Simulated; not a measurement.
The system is MnAu4.

```
CELL_PARAMETERS angstrom
-3.26528 3.26528 2.00106
3.26528 -3.26528 2.00106
3.26528 3.26528 -2.00106
ATOMIC_POSITIONS crystal
Au 0.60154 0.20461 0.80616
Au 0.79539 0.60154 0.39693
Au 0.20461 0.39846 0.60307
Au 0.39846 0.79539 0.19384
Mn 0.00000 0.00000 0.00000
```

The cell is a database's computed one.

| Property | Result |
| --- | --- |
| Program | unnamed code |
| Task | single point |
| Functional | PBE |
| Potentials or basis | built-in PAW |
| Cutoff | 420 eV (not typed: the program's choice for these potentials) |
| k mesh | 8 × 8 × 8 |
| Occupations | fermi-dirac, width 0.05 eV |
| Spin | collinear spin, ferromagnetic start |
| Starting moments | [0.0, 0.0, 0.0, 0.0, 4.0] μB |

On this cell: pressure 1.9 GPa; largest force 0.031 eV/Å; net moment 4.15 μB per cell; site moments Au +0.03; Mn +4.02 μB; band gap on the k mesh none (metal or under the smearing width).

The same run follows on a disturbed copy (atoms moved at random, drawn with an rms of 0.05 Å):

```
Au Mn
1.0
    -3.26528    3.26528    2.00106
     3.26528   -3.26528    2.00106
     3.26528    3.26528   -2.00106
Au Mn
4 1
Cartesian
  1.3452 3.9719 0.0437
  0.6350 1.9384 2.0169
  2.5560 1.3298 -0.0109
  1.9542 -0.6514 1.9918
  0.0214 -0.0043 0.0104
```

**Question.** What changes?

**Answer.** The energy (extrapolated to zero smearing) moves by +5.8 meV/atom; pressure 2.2 GPa; largest force 0.379 eV/Å; net moment 4.15 μB per cell; site moments Au +0.03; Mn +4.02 μB; band gap on the k mesh none (metal or under the smearing width).

Forces on the atoms (eV/Å):
```
Au  -0.108 -0.258 -0.256
Au   0.269  0.043 -0.089
Au   0.231  0.233  0.149
Au  -0.228 -0.003  0.200
Mn  -0.165 -0.015 -0.004
```

Stress tensor (GPa, compression positive):
```
2.21 0.11 0.01
0.11 2.04 0.27
0.01 0.27 2.36
```

Cost: of two timed runs behind this (PBE single point; inputs of 5 atoms), the shorter took 20 s of wall time and the longer 2 min, on 2 threads of AMD EPYC 7B13 (Zen 3). Launch command: `dft run input.yaml --threads 2 --pin off --max-ram 5120MiB --backend cpu --events-out ev --progress --plain --runs-dir out`. The hosts were shared with other jobs. The program was a development build.
